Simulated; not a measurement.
BaLa2ZnO5: the gap from level to level

A database entry relaxed whole under r2SCAN at zero pressure (I4/mcm, No. 140):

```yaml
crystal:
  lattice:
    - [-3.45204, 3.45204, 5.79392]
    - [3.45204, -3.45204, 5.79392]
    - [3.45204, 3.45204, -5.79392]
  atoms:
    - { symbol: Ba, position: [0.25000, 0.25000, 0.00000] }
    - { symbol: Ba, position: [0.75000, 0.75000, 0.00000] }
    - { symbol: La, position: [0.67474, 0.17474, 0.84949] }
    - { symbol: La, position: [0.17474, 0.32526, 0.50000] }
    - { symbol: La, position: [0.32526, 0.82526, 0.15051] }
    - { symbol: La, position: [0.82526, 0.67474, 0.50000] }
    - { symbol: Zn, position: [0.75000, 0.25000, 0.50000] }
    - { symbol: Zn, position: [0.25000, 0.75000, 0.50000] }
    - { symbol: O, position: [0.98869, 0.48869, 0.20964] }
    - { symbol: O, position: [0.48869, 0.27905, 0.50000] }
    - { symbol: O, position: [0.27905, 0.77905, 0.79036] }
    - { symbol: O, position: [0.77905, 0.98869, 0.50000] }
    - { symbol: O, position: [0.51131, 0.72095, 0.50000] }
    - { symbol: O, position: [0.01131, 0.51131, 0.79036] }
    - { symbol: O, position: [0.22095, 0.01131, 0.50000] }
    - { symbol: O, position: [0.72095, 0.22095, 0.20964] }
    - { symbol: O, position: [0.00000, 0.00000, 0.00000] }
    - { symbol: O, position: [0.50000, 0.50000, 0.00000] }
```

Its volume is 15.34 Å³ an atom, -0.2 % against the entry's 15.37, a cell as deposited in COD (1991).

Single points on this cell with plane-wave PAW DFT (r2SCAN 500 eV, hybrids 420 eV; fermi-dirac occupations of width 0.020 eV; no moments): r2SCAN on a 6×6×6 Γ-centred mesh; r2SCAN with spin-orbit coupling on a 4×4×4 Γ-centred mesh; HSE06 on a 2×2×2 Γ-centred mesh; PBE0 on a 2×2×2 Γ-centred mesh.

Q: What does each level give for gap and charges?

A: The runs give:

```csv
level,"gap (eV), or kind",pressure (GPa),Bader charge of Ba (e),Bader charge of La (e),Bader charge of Zn (e),Bader charge of O (e)
r2SCAN,3.59,0.0,+1.56,+2.07,+1.20,-1.38
r2SCAN with spin-orbit coupling,3.56,0.0,+1.56,+2.08,+1.20,-1.38
HSE06,4.65,-0.6,+1.58,+2.13,+1.21,-1.41
PBE0,5.40,-0.5,+1.58,+2.13,+1.21,-1.41
```

Under r2SCAN the gap is 3.59 eV, over mesh and band path. HSE06 moves it by +1.06 eV and PBE0 by +1.81 eV; PBE0 keeps its exact exchange at long range, which widens the gap over HSE06's by 0.75 eV on their common mesh. Spin-orbit coupling moves the r2SCAN gap by -0.03 eV. The charge on La goes from +2.07 to +2.13 e under HSE06.

Caveats: the relaxation kept the start's symmetry; HSE06 is read on its mesh and at the zone's corners, PBE0 on its mesh alone; hybrid pressures are good to a few tenths of a GPa; pressure is positive in compression.

Cost: 5 timed runs behind this (inputs of 18 atoms) took 51 s to 4.3 min of wall time each (median 61 s), on 6 threads of Intel Xeon 6975P-C (Granite Rapids). Launch command: `dft run input.yaml --threads 6 --pin off --max-ram 14336MiB --backend cpu --events-out ev --progress --plain --runs-dir out`. The hosts were shared, so the times are rough. The program was a development build.
